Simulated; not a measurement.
A crystal relaxed with r2SCAN has space group Pbam (No. 55) and a = 5.597 Å, b = 12.129 Å, c = 3.563 Å.

| atom | site | x | y | z |
| --- | --- | --- | --- | --- |
| Ta | 4h | 0.1471 | 0.8576 | 0.5000 |
| Xx | 4g | 0.2639 | 0.8820 | 0.0000 |
| Xx | 4h | 0.3819 | 0.7279 | 0.5000 |
| Xx | 2b | 0.0000 | 0.0000 | 0.5000 |

With r2SCAN the gap is 3.56 eV and direct, at Z. HSE06 gives a direct gap of 4.60 eV at Z. With PBE the gap is 3.15 eV and direct, at Z. Meshes: r2SCAN 6×2×8, HSE06 4×2×4, PBE 6×2×8. r2SCAN's ε∞ is 3.2, 3.9 and 3.9 along x, y and z.

Q: Which element is Xx?
A. S
B. Se
C. Te
D. O

A: D. Xx is O: Ta2O5 (Pbam) from a database of computed structures. Around Ta lie 5 O at 1.81–2.05 Å; around O lie 2 Ta at 1.92 Å; around O lie 2 Ta at 1.81–2.05 Å; around O lie 2 Ta at 1.91 Å.

(Simulation; spin polarisation is off.)

Spin-orbit coupling is left out, which matters wherever the heavy atoms make up the band edges.

The meshes of the hybrids are coarse, so their gaps aren't converged to the digits shown.

For a response run the program warns that the ground state's bands aren't all converged, so ε∞ carries an extra error.

Run times: 7 timed runs behind this (inputs of 14 atoms) took 13 s to 2 min of wall time each (median 1.8 min), on one NVIDIA H100 GPU, with 2 threads of AMD EPYC 7R13 (Zen 3). Of these: r2SCAN single point, 13 s; PBE relaxation, 2 min. The times give a sense of scale, and aren't a controlled comparison. The hosts were shared, and the program was a development build.
